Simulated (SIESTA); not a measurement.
The system is TiAlO3.

```
Ti Al O
1.0
     2.46919    1.42559    4.63273
    -2.46919    1.42559    4.63273
     0.00000   -2.85117    4.63273
Ti Al O
2 2 6
Cartesian
  0.0000 0.0000 4.8781
  0.0000 0.0000 9.0201
  0.0000 0.0000 2.1012
  0.0000 0.0000 11.7970
  -1.7719 -0.0764 5.8540
  0.9522 -1.4963 5.8540
  0.8198 1.5728 5.8540
  -0.8198 -1.5728 8.0442
  -0.9522 1.4963 8.0442
  1.7719 0.0764 8.0442
```

The cell comes from a database or a generator and needn't be the stable form of this composition.

```yaml
Program: SIESTA 5.4.2
Task: single point
Functional: PBEsol
Potentials_or_basis: PseudoDojo 0.4 standard (PBEsol files)
Basis: DZP (energy shift 0.003 Ry; two zetas on semicore shells)
Grid_cutoff: 800 Ry
Energy_shift: 0.003 Ry
k_mesh: 7 × 7 × 7
Occupations: fermi-dirac, width 0.05 eV
Spin: no spin polarisation
```

On this cell: pressure -5.6 GPa; largest force 0.147 eV/Å; band gap on the k mesh none (metal or under the smearing width).

The same run follows on a disturbed copy (atoms moved at random, drawn with an rms of 0.05 Å):

```
Ti Al O
1.0
     2.46919    1.42559    4.63273
    -2.46919    1.42559    4.63273
     0.00000   -2.85117    4.63273
Ti Al O
2 2 6
Direct
  0.34992 0.34998 0.35323
  0.64946 0.65783 0.63220
  0.14643 0.15762 0.14833
  0.85154 0.84548 0.84499
  0.05343 0.76895 0.43988
  0.44143 0.05762 0.75516
  0.76472 0.44347 0.05261
  0.23037 0.56228 0.94964
  0.56167 0.94431 0.23645
  0.94006 0.23817 0.55260
```

Problem. What changes?

Solution. The energy (extrapolated to zero smearing) moves by +11.5 meV/atom; pressure -4.6 GPa; largest force 1.485 eV/Å; band gap on the k mesh none (metal or under the smearing width).

Forces on the atoms (eV/Å):
```
Ti  -0.350  0.159 -0.032
Ti   0.446 -0.709  0.393
Al   0.192  0.027 -0.141
Al  -0.240  0.040  0.112
O   -0.125  0.251  0.377
O   -0.103 -0.928  0.961
O    0.025  0.227  0.195
O    0.009  0.212 -0.517
O   -0.273  0.980 -1.082
O    0.419 -0.260 -0.265
```

Stress tensor (GPa, compression positive):
```
-3.93 -1.87 -0.24
-1.87 -4.64 -1.80
-0.24 -1.80 -5.24
```

Caveats: the basis of atomic orbitals isn't converged, which shifts pressures, moduli and gaps; semilocal functionals often make such compounds metallic where correlation or magnetic order opens a gap, which also shifts bond lengths.

Cost: of two timed runs behind this (PBEsol single point; inputs of 10 atoms), the shorter took 5.2 min of wall time and the longer 5.3 min, on one thread of Arm Neoverse V2. Launch command: `siesta < TiAlO3.fdf > TiAlO3.out 2>&1`. The hosts were shared with other jobs.
